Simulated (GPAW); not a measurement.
Runs of GPAW 26.7.0 on CsPbCl3. The structure is cubic, space group Pm-3m (No. 221). Conventional cell: a = 5.605 Å, b = 5.605 Å, c = 5.605 Å, α = 90.00°, β = 90.00°, γ = 90.00°. Pb (site symmetry m-3m) has 6 Cl at 2.80 Å as nearest neighbours. Cs (site symmetry m-3m) is surrounded by 12 Cl at 3.96 Å. Cl (site symmetry 4/mmm) has 2 Pb at 2.80 Å as nearest neighbours. 

```csv
task,level,potentials or basis,cell,k mesh,cutoff (eV),smearing,response ecut,maxiter,response k mesh,response bands,kernels,gap on the mesh (eV),pressure (GPa)
dielectric tensor,LDA,"the program's PAW data sets (release 1.2.1) made for this functional, pw",as given,4 × 4 × 4,450,fermi-dirac 0.001 eV,80 eV,150,11 × 11 × 11,62,"["RPA", "Bootstrap", "LR0.3"]",1.68,-
single point,LDA,"the program's PAW data sets (release 1.2.1) made for this functional, pw",as given,4 × 4 × 4,450,fermi-dirac 0.05 eV,-,120,-,-,-,1.68,-1.5
single point,TB-mBJ,"GPAW PAW data sets for LDA (gpaw-data 1.2.1), pw",as given,6 × 6 × 6,600,fermi-dirac 0.05 eV,-,150,-,-,-,2.85,-
single point,PBEsol,"PAW data sets generated in the run's folder for this functional, pw","atoms moved at random, drawn with an rms of 0.05 Å",5 × 5 × 5,600,fermi-dirac 0.05 eV,-,150,-,-,-,2.78,0.0
relaxation of cell and atoms,PBEsol,"PAW data sets generated in the run's folder for this functional, pw",relaxed to 20 GPa,5 × 5 × 5,600,fermi-dirac 0.05 eV,-,150,-,-,-,(b),19.9
relaxation of cell and atoms,PBEsol,"PAW data sets generated in the run's folder for this functional, pw",relaxed,5 × 5 × 5,600,fermi-dirac 0.05 eV,-,150,-,-,-,(a),0.0
relaxation of cell and atoms,PBEsol,"PAW data sets generated in the run's folder for this functional, pw",relaxed to 10 GPa,5 × 5 × 5,600,fermi-dirac 0.05 eV,-,150,-,-,-,2.15,9.9
```

Alike in all rows: no spin polarisation.

Question: Fill in the values left out.

Answer: (a) 2.81; (b) 1.77.

Caveats: spin-orbit coupling is left out, which as a rule narrows the gap of such compounds by several tenths of an eV; an odd mesh through Γ misses points on the zone boundary, where band edges often lie (some runs); the real-space grid changes only in steps as the cell moves (some runs); the long-wavelength limit can be off by a per cent or two (some runs); the cutoff is short for stress and forces, so pressures can be off by a GPa or more (some runs); a model potential gives levels but no total energy (some runs).

A k mesh can miss the band edges, and the runs leave out spin-orbit coupling on Cs, Pb.

Runs at the PBE level aren't shown here.

Cost: 7 timed runs behind this (inputs of 5 atoms) took 18 s to 12 min of wall time each (median 3 min), on 1 to 4 threads or MPI ranks of Arm Neoverse V1 or Arm Neoverse V2. Among them: LDA single point, 18 s on one thread; PBEsol single point, 54 s on 4 MPI ranks; PBEsol cell relaxation (3 runs), 42 s to 3.5 min each on one thread; TB-mBJ single point, 4.7 min on one thread. Each time covers all that its run computed. The hosts were shared with other jobs.
